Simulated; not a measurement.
**One input, then a changed one: LaMg**

First run: DFT, PBE, all-electron LAPW, scalar-relativistic.

Command: `dft run input.yaml --threads 1 --pin off --max-ram 2048MiB --backend cpu --events-out ev --progress --plain --runs-dir out` It took 5.8 s on 1 thread of Intel(R) Xeon(R) Platinum 8488C (Sapphire Rapids) (shared host), peak memory 0.31 GiB.

```yaml
crystal:
  lattice:
    - [3.82816541, 0.0, 0.0]
    - [0.0, 3.82816541, 0.0]
    - [0.0, 0.0, 3.82816541]
  atoms:
    - { symbol: La, position: [0.5, 0.5, 0.5] }
    - { symbol: Mg, position: [0.0, 0.0, 0.0] }
kpoints:
  mp_grid: { grid: [9, 9, 9] }
  band_path:
    path:
      - [0.0, 0.0, 0.0]
      - [0.0, 0.5, 0.0]
      - [0.5, 0.5, 0.0]
      - [0.0, 0.0, 0.0]
      - [0.5, 0.5, 0.5]
      - [0.0, 0.5, 0.0]
      - [0.5, 0.5, 0.5]
      - [0.5, 0.5, 0.0]
    npoints: 6
scf:
  occupations: { method: fermi_dirac, width: 0.05 }
hamiltonian:
  xc: pbe
  pseudopotentials: { kind: all_electron, lapw: { basis_error: 0.001 } }
output:
  forces: true
  stress: true
  eigenvalues: true
  populations: true
```

The base volume is that of a database entry, so it needn't be at zero pressure; the structure needn't be the stable phase, at rest or compressed.

This run: volume at 0.9 of the series' base cell.

It converges in 9 SCF iterations at a pressure of 4.37 GPa.

The input is then changed:

```diff
 kpoints:
-  mp_grid: { grid: [9, 9, 9] }
+  mp_grid: { grid: [14, 14, 14] }
   band_path:
```

What does the second run give?

It converges in 9 SCF iterations at a pressure of 4.44 GPa, free energy -0.5 meV/atom against the first run's.
